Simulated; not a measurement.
The cell is SrIF (P4/nmm) from a database of computed structures; cell and atoms were relaxed with r2SCAN+rVV10. Space group P4/nmm (No. 129), tetragonal; conventional cell a = 4.247 Å, c = 8.768 Å, 26.36 Å³ an atom. Sr has 4 F at 2.50 Å and 4 I at 3.40 Å; I has 4 Sr at 3.40 Å; F has 4 Sr at 2.50 Å.

```cif
data_structure
_symmetry_space_group_name_H-M 'P4/nmm:1'
_symmetry_Int_Tables_number 129
_cell_length_a 4.2469
_cell_length_b 4.2469
_cell_length_c 8.7676
_cell_angle_alpha 90.000
_cell_angle_beta 90.000
_cell_angle_gamma 90.000
_cell_volume 158.14
loop_
_atom_site_label
_atom_site_type_symbol
_atom_site_symmetry_multiplicity
_atom_site_Wyckoff_symbol
_atom_site_fract_x
_atom_site_fract_y
_atom_site_fract_z
_atom_site_occupancy
Sr1 Sr 2 c 0.50000 0.00000 0.15065 1
I1 I 2 c 0.50000 0.00000 0.66783 1
F1 F 2 a 0.50000 0.50000 0.00000 1
```

4 runs of a PAW code on this cell differ in the functional (and in the settings that go with it). Levels are in eV from each run's valence top; v1 is the last filled band, c1 the first empty one.

Run A, mean stress +4.8 GPa (compression positive):

| point | v5 | v3 | v1 | c1 | c2 | c3 |
| --- | --- | --- | --- | --- | --- | --- |
| Γ | -0.65 | -0.36 | 0.00 | 11.64 | 11.83 | 12.03 |
| X | -2.77 | -0.78 | -0.25 | 12.93 | 12.93 | 13.07 |
| M | -2.70 | -1.75 | -1.03 | 12.09 | 12.09 | 14.17 |
| Z | -0.73 | -0.63 | -0.02 | 12.23 | 12.30 | 12.46 |

Run B, mean stress +0.9 GPa (compression positive):

| point | v5 | v3 | v1 | c1 | c2 | c3 |
| --- | --- | --- | --- | --- | --- | --- |
| Γ | -0.54 | -0.24 | 0.00 | 6.43 | 6.44 | 6.45 |
| X | -2.23 | -0.62 | -0.22 | 7.38 | 7.38 | 7.55 |
| M | -2.22 | -1.45 | -0.82 | 6.83 | 6.83 | 8.76 |
| Z | -0.69 | -0.52 | -0.02 | 6.69 | 7.03 | 7.16 |

Run C, mean stress +1.9 GPa (compression positive):

| point | v5 | v3 | v1 | c1 | c2 | c3 |
| --- | --- | --- | --- | --- | --- | --- |
| Γ | -0.49 | -0.16 | 0.00 | 4.46 | 4.48 | 4.51 |
| X | -1.97 | -0.54 | -0.21 | 5.34 | 5.34 | 5.48 |
| M | -2.00 | -1.30 | -0.72 | 4.89 | 4.89 | 6.67 |
| Z | -0.66 | -0.46 | -0.03 | 4.67 | 5.08 | 5.22 |

Run D, mean stress -2.7 GPa (compression positive):

| point | v5 | v3 | v1 | c1 | c2 | c3 |
| --- | --- | --- | --- | --- | --- | --- |
| Γ | -0.50 | -0.18 | 0.00 | 4.10 | 4.28 | 4.31 |
| X | -2.02 | -0.56 | -0.22 | 5.15 | 5.15 | 5.29 |
| M | -2.03 | -1.32 | -0.74 | 4.66 | 4.66 | 6.52 |
| Z | -0.70 | -0.48 | -0.03 | 4.50 | 4.85 | 5.07 |

**Question.** Match the runs to LDA, PBE, DDH-PBE0, Hartree-Fock.

**Answer.** A is Hartree-Fock, B is DDH-PBE0, C is PBE, D is LDA. In order of the gap: LDA 4.10, PBE 4.46, DDH-PBE0 6.43, Hartree-Fock 11.64 eV.

Spin-unpolarised throughout; all numbers are computed.

Spin-orbit coupling is left out, which matters wherever the heavy atoms make up the band edges.

The stress of a hybrid is loosely converged in these runs.

The meshes of the hybrids are coarse, so their gaps aren't converged to the digits shown.

Time and hardware: 7 timed runs behind this (inputs of 6 atoms) took 4 to 82 s of wall time each (median 42 s), on 4 threads of Arm Neoverse V1. Of these: LDA single point, 4 s; PBE band structure, 6.9 s; r2SCAN+rVV10 relaxation, 42 s. Launch command: `dft run input.yaml --threads 4 --pin off --max-ram 5529MiB --backend cpu --events-out ev --progress --plain --runs-dir out`. The times give a sense of scale, and aren't a controlled comparison. The hosts were shared with other jobs. The program was a development build.
